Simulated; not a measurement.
The system is ScGa3.

```
CELL_PARAMETERS angstrom
4.09500 0.00000 0.00000
0.00000 4.09500 0.00000
0.00000 0.00000 4.09500
ATOMIC_POSITIONS crystal
Ga 0.50000 0.50000 0.00000
Ga 0.50000 0.00000 0.50000
Ga 0.00000 0.50000 0.50000
Sc 0.00000 0.00000 0.00000
```

- Program: an electronic-structure code
- Task: relaxation of cell and atoms
- Functional: PBEsol
- Potentials or basis: built-in PAW
- Cutoff: 420 eV (not typed: the program's choice for these potentials)
- k mesh: 7 × 7 × 7
- Occupations: fermi-dirac, width 0.05 eV
- Spin: no spin polarisation

At the start: volume 17.17 Å³/atom.

Q: Where does the relaxation end?

A: It ends after 5 steps and the volume is 16.54 Å³/atom (-3.6 %); space group Pm-3m (No. 221, to 0.05 Å).

The path:
```
step  energy change (eV)  largest force (eV/Å)  volume (Å³)
   1              0.0000                0.0000        68.67
   2             -0.0188                0.0000        65.19
   3             -0.0221                0.0000        66.26
   4             -0.0222                0.0000        66.17
   5             -0.0215                0.0000        66.17
```

Final structure:
```
Ga Sc
1.0
     4.04463    0.00000    0.00000
     0.00000    4.04463    0.00000
     0.00000    0.00000    4.04463
Ga Sc
3 1
Direct
  0.50000 0.50000 0.00000
  0.50000 0.00000 0.50000
  0.00000 0.50000 0.50000
  0.00000 0.00000 0.00000
```

Caveat: the plane-wave basis is chosen anew once the cell has moved, so the energies of steps on either side of that aren't comparable; the PAW data sets come from PBE, with cores solved anew for the run's functional, which leaves a small shift of forces and pressure.

Time and hardware: the PBEsol cell relaxation behind this (4 atoms in its input) needed 3.7 s on 2 threads of Intel Xeon 6975P-C (Granite Rapids), with a peak memory of 0.42 GiB. The command was `dft run input.yaml --threads 2 --pin off --max-ram 5632MiB --backend cpu --events-out ev --progress --plain --runs-dir out`. The host was shared with other jobs. The program was a development build.
